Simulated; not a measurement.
# CdCl2: the effect of functional

Crystal: CdCl2.

```xyz
3
Lattice="1.9250 1.1114 5.8200 -1.9250 1.1114 5.8200 0.0000 -2.2228 5.8200" Properties=species:S:1:pos:R:3 pbc="T T T"
Cd    0.0000    0.0000    0.0000
Cl    0.0000    0.0000   13.0950
Cl    0.0000    0.0000    4.3650
```

Alike in all runs:

- Program: an electronic-structure code
- Task: band structure
- Potentials or basis: built-in PAW
- k mesh: 8 × 8 × 8
- Occupations: fermi-dirac, width 0.05 eV
- Spin: no spin polarisation

```tsv
functional	cutoff	gap on the mesh (eV)	pressure (GPa)	largest force (eV/Å)
LDA	420 eV (not typed: the program's choice for these potentials)	?	?	?
PBEsol	420 eV (not typed: the program's choice for these potentials)	3.27	-1.4	0.32
r2SCAN	500 eV (not typed: the program's choice for these potentials)	4.05	-0.2	0.20
```

**Question.** What does the run with functional LDA give?

**Answer.** gap on the mesh 3.08 eV; pressure -3.6 GPa; largest force 0.46 eV/Å.

Caveats: the cell's inner coordinates are idealised or old, which leaves forces on the atoms; the PAW data sets come from PBE, with cores solved anew for the run's functional, which leaves a small shift of forces and pressure.

Wall-clock times with 3 atoms in the input: PBEsol band structure, 7 s on 2 threads of Arm Neoverse V1; LDA band structure, 13 s on one thread of Intel Xeon at 2.3 GHz; r2SCAN band structure, 16 s on 2 threads of Arm Neoverse V1. This isn't a like-for-like benchmark. The hosts were shared, so the times are rough. The program was a development build.
